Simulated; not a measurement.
Crystal: HfOs.

```
Os Hf
1.0
     3.23900    0.00000    0.00000
     0.00000    3.23900    0.00000
     0.00000    0.00000    3.23900
Os Hf
1 1
Direct
  0.50000 0.50000 0.50000
  0.00000 0.00000 0.00000
```

```yaml
Program: an electronic-structure code
Task: relaxation of cell and atoms
Functional: PBE
Potentials_or_basis: all-electron LAPW, scalar-relativistic
Basis_error_allowed: 0.001 eV/atom
k_mesh: 8 × 8 × 8
Occupations: fermi-dirac, width 0.05 eV
Spin: no spin polarisation
Hubbard_terms: Hf d U = 4 eV, Os d U = 4 eV
```

At the start: volume 16.99 Å³/atom.

Task: How do energy, volume and symmetry change on relaxing?

Result: Over 4 steps the energy falls by 32.9 meV/atom and the volume is 17.93 Å³/atom (+5.5 %); space group Pm-3m (No. 221, to 0.05 Å).

Step by step:
| step | energy change (eV) | largest force (eV/Å) | volume (Å³) |
| --- | --- | --- | --- |
| 1 | 0.0000 | 0.0000 | 33.98 |
| 2 | -0.0648 | 0.0000 | 36.10 |
| 3 | -0.0658 | 0.0000 | 35.86 |
| 4 | -0.0658 | 0.0000 | 35.86 |

Final structure:
```cif
data_structure
_symmetry_space_group_name_H-M 'P 1'
_symmetry_Int_Tables_number 1
_cell_length_a 3.2976
_cell_length_b 3.2976
_cell_length_c 3.2976
_cell_angle_alpha 90.000
_cell_angle_beta 90.000
_cell_angle_gamma 90.000
_cell_volume 35.86
loop_
_atom_site_label
_atom_site_type_symbol
_atom_site_fract_x
_atom_site_fract_y
_atom_site_fract_z
_atom_site_occupancy
Os1 Os 0.50000 0.50000 0.50000 1
Hf1 Hf 0.00000 0.00000 0.00000 1
```

Caveat: U is the effective U less J, on atomic orbitals that reach past the spheres; the U is typed as a test and isn't derived for this compound.

The PBE+U cell relaxation behind this (2 atoms in its input) took 2.6 min of wall time on one thread of Arm Neoverse N1, with a peak memory of 0.43 GiB. The command was `dft run input.yaml --threads 1 --pin off --max-ram 3072MiB --backend cpu --events-out ev --progress --plain --runs-dir out`. The host was shared with other jobs. The program was a development build.
